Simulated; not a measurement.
Here is a calculation.

Contents of input.yaml:

```yaml
crystal:
  lattice:
    - [3.9935904432, 0.0, 0.0]
    - [-1.9967952216, 3.4585507761, 0.0]
    - [0.0, 0.0, 6.58610919]
  atoms:
    - { symbol: As, position: [0.6666666667, 0.3333333333, 0.8740159] }
    - { symbol: As, position: [0.3333333333, 0.6666666667, 0.3740159] }
    - { symbol: Ga, position: [0.6666666667, 0.3333333333, 0.4999841] }
    - { symbol: Ga, position: [0.3333333333, 0.6666666667, 0.9999841] }
hamiltonian:
  xc: pbe
  pseudopotentials: { kind: paw }
kpoints:
  mp_grid: { grid: [8, 8, 4] }
scf:
  occupations: { method: gaussian, width: 0.013 }
output:
  forces: true
  stress: true
  eigenvalues: true
```

Potentials or basis: built-in PAW.

Command:

```sh
$ dft run input.yaml --threads 2 --pin off --max-ram 5632MiB --backend cpu --events-out ev --progress --plain --runs-dir out
```

Q: What does it give for the pressure?

A: 2.7 GPa.

Q: What does it give for the largest force?

A: 0.014 eV/Å.

Q: Estimate the band gap on the k mesh.

A: 0.47 eV, direct.

Forces on the atoms (eV/Å):
```
As   0.000  0.000 -0.014
As   0.000  0.000 -0.014
Ga   0.000  0.000  0.014
Ga   0.000  0.000  0.014
```

A k mesh can miss the band edges.

Timing: the PBE single point behind this (4 atoms in its input) took 2.3 s of wall time on 2 threads of Intel Xeon Platinum 8488C (Sapphire Rapids), with a peak memory of 0.43 GiB. The host was shared with other jobs. The program was a development build.
